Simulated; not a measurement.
## KLaF4, space group P4/mmm: an equation of state with a fit, step by step

With the program through its Python package.

At the Python prompt:
```pycon
>>> import warnings
>>> import dft as az
>>> import numpy as np
>>> CUTOFF = 420
>>> KGRID = (4, 4, 3)
>>> VECTORS = np.array([
...     [4.0734583, 0.0, 0.0],
...     [0.0, 4.0734583, 0.0],
...     [0.0, 0.0, 6.15354504],
... ])
>>> SITES = [
...     ("K", (0.0, 0.0, 0.0)),
...     ("La", (0.5, 0.5, 0.5)),
...     ("F", (0.5, 0.0, 0.71639365)),
...     ("F", (0.0, 0.5, 0.28360635)),
...     ("F", (0.5, 0.0, 0.28360635)),
...     ("F", (0.0, 0.5, 0.71639365)),
... ]
>>> def on_lattice(cell):
...     crystal = az.Crystal(lattice=az.Lattice.of(cell))
...     for symbol, position in SITES:
...         crystal = crystal.atom(symbol, position)
...     return crystal
...
>>> warnings.simplefilter("ignore", az.DeckWarning)
>>> # uniform scaling of the cell
>>> volumes, energies, pressures = [], [], []
>>> for scale in np.linspace(0.92, 1.08, 7):
...     cell = VECTORS * scale ** (1 / 3)
...     base = (
...         on_lattice(cell).calculation()
...         .occupations(az.OccupationsMethod.FIXED)
...         .basis(CUTOFF)
...         .kpoints(*KGRID)
...         .stress()
...     )
...     rep = base.run().report
...     volumes.append(abs(np.linalg.det(cell)) / len(SITES))
...     energies.append(rep["free_energy_ev"] / len(SITES))
...     pressures.append(np.trace(rep["stress_gpa"]) / 3)
...     print(f"V = {volumes[-1]:8.4f} A^3/atom  F = {energies[-1]:.5f} eV/atom  P = {pressures[-1]:8.3f} GPa")
...
V =  15.6563 A^3/atom  F = -1838.70397 eV/atom  P =   10.403 GPa
V =  16.1101 A^3/atom  F = -1838.72905 eV/atom  P =    7.349 GPa
V =  16.5639 A^3/atom  F = -1838.74598 eV/atom  P =    4.709 GPa
V =  17.0177 A^3/atom  F = -1838.75607 eV/atom  P =    2.427 GPa
V =  17.4715 A^3/atom  F = -1838.76008 eV/atom  P =    0.451 GPa
V =  17.9253 A^3/atom  F = -1838.75881 eV/atom  P =   -1.259 GPa
V =  18.3791 A^3/atom  F = -1838.75314 eV/atom  P =   -2.740 GPa
>>> # third-order Birch-Murnaghan: a cubic in V^(-2/3)
>>> x = np.array(volumes) ** (-2 / 3)
>>> poly = np.polynomial.Polynomial.fit(x, energies, 3).convert()
>>> roots = poly.deriv().roots()
>>> x0 = min((r.real for r in roots if abs(r.imag) < 1e-9 and poly.deriv(2)(r.real) > 0), key=lambda r: abs(r - x.mean()))
>>> v0 = x0 ** -1.5
>>> b0 = 4 / 9 * poly.deriv(2)(x0) * v0 ** (-7 / 3) * 160.21766
>>> b1 = 4 + 2 / 3 * x0 * poly.deriv(3)(x0) / poly.deriv(2)(x0)
>>> print(f"V0 = {v0:.4f} A^3/atom, B0 = {b0:.1f} GPa, dB/dP = {b1:.2f}")
V0 = 17.5847 A^3/atom, B0 = 68.7 GPa, dB/dP = 4.57
```

A third-order Birch-Murnaghan fit through the 7 points has its minimum at 17.58 Å³ an atom, 3.3 % above the typed cell, with a bulk modulus of 69 GPa and dB/dP = 4.6. From that minimum the energy rises by 56.2 meV an atom on the compressed side and 7.1 meV on the expanded side.

Reading the output:
- Absolute energies stand on the zero of these potentials, so only differences at equal settings mean something.
- Shape and fractional positions are held along the curve, so the bulk modulus is an upper value where they are free to relax.
- Pressure is positive in compression.
- No functional is typed, so the default, PBE, holds.
- The structure comes from a database of computed cells and needn't be a stable or known phase.
- The whole script took 15 s on 1 thread of Arm Neoverse V2, on a shared host, peak memory 0.43 GiB.

(Lines on the test bed's own set-up are left out of the output.)
